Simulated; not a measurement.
All cells below were computed with r2SCAN (plane-wave PAW, no spin polarisation, atoms fixed as given).

**Question.** Rank them by formation energy per atom at these unrelaxed geometries, against the elements' usual phases, most negative first.
A.
Te3As2 (500 eV, 7×7×3 mesh on the cell that ran, as a rule the primitive one, fermi-dirac 0.1 eV)
```cif
data_structure
_symmetry_space_group_name_H-M 'C2/m'
_symmetry_Int_Tables_number 12
_cell_length_a 14.1688
_cell_length_b 3.9528
_cell_length_c 9.8662
_cell_angle_alpha 90.000
_cell_angle_beta 95.000
_cell_angle_gamma 90.000
_cell_volume 550.47
loop_
_atom_site_label
_atom_site_type_symbol
_atom_site_symmetry_multiplicity
_atom_site_Wyckoff_symbol
_atom_site_fract_x
_atom_site_fract_y
_atom_site_fract_z
_atom_site_occupancy
As1 As 4 i 0.20500 0.00000 0.14500 1
As2 As 4 i 0.11500 0.50000 0.44500 1
Te1 Te 4 i 0.03200 0.00000 0.28200 1
Te2 Te 4 i 0.28000 0.50000 0.33700 1
Te3 Te 4 i 0.37500 0.00000 0.03400 1
```
B.
SiO2 (500 eV, 6×6×5 mesh on the cell that ran, as a rule the primitive one, gaussian 0.2596 eV)
```cif
data_structure
_symmetry_space_group_name_H-M 'P3_221'
_symmetry_Int_Tables_number 154
_cell_length_a 5.0335
_cell_length_b 5.0335
_cell_length_c 5.5750
_cell_angle_alpha 90.000
_cell_angle_beta 90.000
_cell_angle_gamma 120.000
_cell_volume 122.33
loop_
_atom_site_label
_atom_site_type_symbol
_atom_site_symmetry_multiplicity
_atom_site_Wyckoff_symbol
_atom_site_fract_x
_atom_site_fract_y
_atom_site_fract_z
_atom_site_occupancy
Si1 Si 3 a 0.46020 0.00000 0.66667 1
O1 O 6 c 0.42590 0.27710 0.78800 1
```
C.
LuHg (500 eV, 9×9×9 mesh on the cell that ran, as a rule the primitive one, fermi-dirac 0.0538 eV)
```cif
data_structure
_symmetry_space_group_name_H-M 'Pm-3m'
_symmetry_Int_Tables_number 221
_cell_length_a 3.6149
_cell_length_b 3.6149
_cell_length_c 3.6149
_cell_angle_alpha 90.000
_cell_angle_beta 90.000
_cell_angle_gamma 90.000
_cell_volume 47.24
loop_
_atom_site_label
_atom_site_type_symbol
_atom_site_symmetry_multiplicity
_atom_site_Wyckoff_symbol
_atom_site_fract_x
_atom_site_fract_y
_atom_site_fract_z
_atom_site_occupancy
Hg1 Hg 1 a 0.00000 0.00000 0.00000 1
Lu1 Lu 1 b 0.50000 0.50000 0.50000 1
```

**Answer.** B (-2.98 eV), C (-0.53 eV), A (0.03 eV).

Origins: LuHg, a database entry at a rescaled volume; SiO2, a database entry at a rescaled volume; Te3As2, a known structure type with other elements, at an estimated volume. Caveats for one or more cells: wide smearing; no spin-orbit coupling, which can shift this gap by tenths of an eV.

Cost: 3 timed runs behind this (inputs of 2 to 10 atoms) took 28 s to 3.4 min of wall time each, on one thread of Intel Xeon 6975P-C (Granite Rapids), where recorded. Some hosts were shared with other jobs. The program was a development build.
